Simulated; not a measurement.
# Polymorphs and borrowed structures of Na3GaF6

Na3GaF6 was placed in 5 structures, taken from a database of computed structures, borrowed from other compounds or built from prototypes, and relaxed with PBEsol and then r2SCAN+rVV10 in a plane-wave code, symmetry kept. Energies are static, from a final single point; gaps are the least over its mesh and special points. Computed values for non-magnetic cells; some structures come from databases, others from prototypes and may be hypothetical.

```
                         start  ends in  volume (Å³/atom)  energy, r2SCAN+rVV10 (meV/atom)  gap, r2SCAN+rVV10 (eV)  shaken (PBEsol)
         Cs3YF6 type (No. 139)   I4/mmm             14.89                              157                    5.52       not tested
           K3RuF6 type (No. 2)     R-3m             17.42                              137                    6.85       not tested
database cell Fm-3m (10 atoms)    Fm-3m             12.76                               77                    6.52       not tested
         K3RuF6 type (No. 139)    Fm-3m             12.76                               77                    6.52       not tested
       Na3GdBr6 type (No. 146)       R3             12.30                                0                    7.09       not tested
```
Energies count from the lowest cell; the last column tells what a randomly displaced small cell does when relaxed without symmetry, which tests only the distortions that fit it.

Of the symmetric cells the lowest is the one started from Na3GdBr6 type (No. 146), which ends in R3 (No. 146), 77 meV an atom below the next (K3RuF6 type (No. 139)). Other structures, not tried here, could lie lower.

The start from database cell Fm-3m (10 atoms) relaxes into the same structure as K3RuF6 type (No. 139).

The cells in order of energy (the first three):
- Na3GdBr6 type (No. 146): R3, 12.30 Å³ an atom. Na is surrounded by 6 F at 2.22–2.41 Å; Na is surrounded by 6 F at 2.19–2.29 Å; Na is surrounded by 6 F at 2.27–2.40 Å; Ga is surrounded by 6 F at 1.89–1.90 Å; F is surrounded by 1 Ga at 1.89 Å and 3 Na at 2.27–2.41 Å; F is surrounded by 1 Ga at 1.90 Å and 3 Na at 2.19–2.40 Å.
- K3RuF6 type (No. 139): Fm-3m, 12.76 Å³ an atom. Na is surrounded by 12 F at 2.83 Å; Na is surrounded by 6 F at 2.12 Å; Ga is surrounded by 6 F at 1.87 Å; F is surrounded by 1 Ga at 1.87 Å and 5 Na at 2.12–2.83 Å.
- K3RuF6 type (No. 2): R-3m, 17.42 Å³ an atom. Na has 6 F at 2.30–2.47 Å; Ga has 6 F at 1.89 Å; F has 1 Ga at 1.89 Å and 3 Na at 2.30–2.47 Å.

The lowest symmetric cell:
```yaml
crystal:
  lattice:
    - [2.74960, 1.58749, 4.69666]
    - [-2.74960, 1.58749, 4.69666]
    - [0.00000, -3.17497, 4.69666]
  atoms:
    - { symbol: Na, position: [0.70355, 0.70355, 0.70355] }
    - { symbol: Na, position: [0.48777, 0.48777, 0.48777] }
    - { symbol: Na, position: [0.20959, 0.20959, 0.20959] }
    - { symbol: Ga, position: [0.99448, 0.99448, 0.99448] }
    - { symbol: F, position: [0.66101, 0.87296, 0.23419] }
    - { symbol: F, position: [0.23419, 0.66101, 0.87296] }
    - { symbol: F, position: [0.87296, 0.23419, 0.66101] }
    - { symbol: F, position: [0.10989, 0.78796, 0.33339] }
    - { symbol: F, position: [0.78796, 0.33339, 0.10989] }
    - { symbol: F, position: [0.33339, 0.10989, 0.78796] }
```

Wall times with 10 atoms in the input: r2SCAN+rVV10 single point (5 runs), 8.3 to 26 s each; PBEsol relaxation (5 runs), 9 to 98 s each; r2SCAN+rVV10 relaxation (5 runs), 26 s to 2 min each. They ran on 4 threads of various AMD EPYC, Arm Neoverse and Intel Xeon processors. Launch command: `dft run input.yaml --threads 4 --pin off --max-ram 4608MiB --backend cpu --events-out ev --progress --plain --runs-dir out`. This isn't a like-for-like benchmark. The hosts were shared with other jobs. The program was a development build.
